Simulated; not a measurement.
Geometry optimisation: input, command and trajectory.

```yaml
crystal:
  lattice:
    - [4.7460887798, 0.0, 0.0]
    - [0.0, 3.0199881527, 0.0]
    - [0.0, 0.0, 4.9190695305]
  atoms:
    - { symbol: Cd, position: [0.25, 0.0, 0.3067980446] }
    - { symbol: Cd, position: [0.75, 0.0, 0.6932019554] }
    - { symbol: Au, position: [0.25, 0.5, 0.8113971431] }
    - { symbol: Au, position: [0.75, 0.5, 0.1886028569] }
basis:
  ecutwfc: 420
kpoints:
  mp_grid: { grid: [10, 14, 10] }
hamiltonian:
  xc: pbesol
scf:
  occupations: { method: gaussian, width: 0.1 }
output:
  forces: true
  stress: true
  eigenvalues: true
relax:
  adjacent_minimum: "off"
  f_tol: 0.01
  max_steps: 30
  cell: { stress_tol: 0.1, fix: [volume] }
```

```bash
dft run input.yaml --threads 1 --pin off --max-ram 2560MiB --backend cpu --events-out ev --progress --plain --runs-dir out
```

Theory: DFT PBEsol, scalar-relativistic, plane waves, PAW.

The volume is held at 0.97 times that of the relaxed cell.

Of 4 frames 3 are shown, positions in Å and forces in eV/Å; the SCF threshold varies from step to step. Steps run on the plane waves of an earlier cell, with a Pulay correction in the pressure. The basis is chosen afresh for the last frame, the zero of the energies, and at times for earlier ones too; energy and pressure can step there, also at an unchanged geometry. Where two frames share a geometry here, they differ by under 2 meV/atom and 0.3 GPa.

```xyz
4
Lattice="4.7461 0.0000 0.0000 0.0000 3.0200 0.0000 0.0000 0.0000 4.9191" Properties=species:S:1:pos:R:3:forces:R:3 pbc="T T T" step=1 free_energy_over_end_meV_per_atom=0.12 pressure_GPa=3.94
Cd    1.1865    0.0000    1.5092    0.0000    0.0000    0.0345
Cd    3.5596    0.0000    3.4099    0.0000    0.0000   -0.0345
Au    1.1865    1.5100    3.9913    0.0000    0.0000   -0.0159
Au    3.5596    1.5100    0.9278    0.0000    0.0000    0.0159
4
Lattice="4.7515 0.0000 0.0000 0.0000 3.0140 0.0000 0.0000 0.0000 4.9233" Properties=species:S:1:pos:R:3:forces:R:3 pbc="T T T" step=2 free_energy_over_end_meV_per_atom=0.07 pressure_GPa=3.88
Cd    1.1879    0.0000    1.5215    0.0000    0.0000   -0.0339
Cd    3.5636    0.0000    3.4017    0.0000    0.0000    0.0339
Au    1.1879    1.5070    3.9964    0.0000    0.0000    0.0361
Au    3.5636    1.5070    0.9269    0.0000    0.0000   -0.0361
4
Lattice="4.7527 0.0000 0.0000 0.0000 3.0096 0.0000 0.0000 0.0000 4.9292" Properties=species:S:1:pos:R:3:forces:R:3 pbc="T T T" step=4 free_energy_over_end_meV_per_atom=0.00 pressure_GPa=3.89
Cd    1.1882    0.0000    1.5234    0.0000    0.0000   -0.0050
Cd    3.5645    0.0000    3.4057    0.0000    0.0000    0.0050
Au    1.1882    1.5048    4.0057    0.0000    0.0000    0.0056
Au    3.5645    1.5048    0.9235    0.0000    0.0000   -0.0056
```

The run took 45 s on 1 thread of AMD EPYC 9R45 96-Core Processor (Zen 5), with other jobs on the host, peak memory 0.91 GiB.

Spin–orbit coupling is left out, which can shift energies with elements as heavy as these.